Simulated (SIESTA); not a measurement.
The system is CuO (Tenorite).

```
CELL_PARAMETERS angstrom
2.34185 -1.71130 0.00000
2.34185 1.71130 0.00000
-0.85003 0.00000 5.05787
ATOMIC_POSITIONS crystal
Cu 0.50000 0.00000 0.50000
Cu 0.00000 0.50000 0.00000
O 0.41840 0.58160 0.75000
O 0.58160 0.41840 0.25000
```

Base run:

| Item | Value |
| --- | --- |
| Program | SIESTA 5.4.2 |
| Functional | PBE |
| Potentials or basis | PseudoDojo 0.4 standard (PBE files) |
| Basis | SZ (energy shift 0.002 Ry) |
| Grid cutoff | 800 Ry |
| Energy shift | 0.002 Ry |
| k mesh | 10 × 10 × 5 |
| Occupations | fermi-dirac, width 0.05 eV |
| Spin | no spin polarisation |

Its results: band gap on the k mesh none (metal or under the smearing width); pressure 16.9 GPa; largest force 0.034 eV/Å.

Task: The run is repeated on the same cell with these changes: functional from PBE to vdW-DF2; basis from SZ (energy shift 0.002 Ry) to DZP (energy shift 0.002 Ry). What comes out?

Result: Band gap on the k mesh none (metal or under the smearing width); pressure 19.6 GPa; largest force 0.071 eV/Å.

Several settings changed at once, so the effect can't be laid on one alone.

Caveats: so large a pressure means that the cell lies far from this level's equilibrium, or that cutoff or potentials fall short; the basis of atomic orbitals isn't converged, which shifts pressures, moduli and gaps; the run has no spin polarisation; semilocal functionals often make such compounds metallic where correlation or magnetic order opens a gap, which also shifts bond lengths; the basis has no polarisation orbitals (some runs); short orbitals over semicore shells can move pressures by several GPa (some runs); semicore shells carry a single zeta, which can move pressures by several GPa and volumes by a few percent (some runs).

Wall times with 4 atoms in the input: PBE band structure, 18 s; vdW-DF2 band structure, 95 s. They ran on one thread of Arm Neoverse V1. Launch command: `siesta CuO.fdf > CuO.out 2>&1`. The times give a sense of scale, and aren't a controlled comparison. The hosts were shared, so the times are rough.
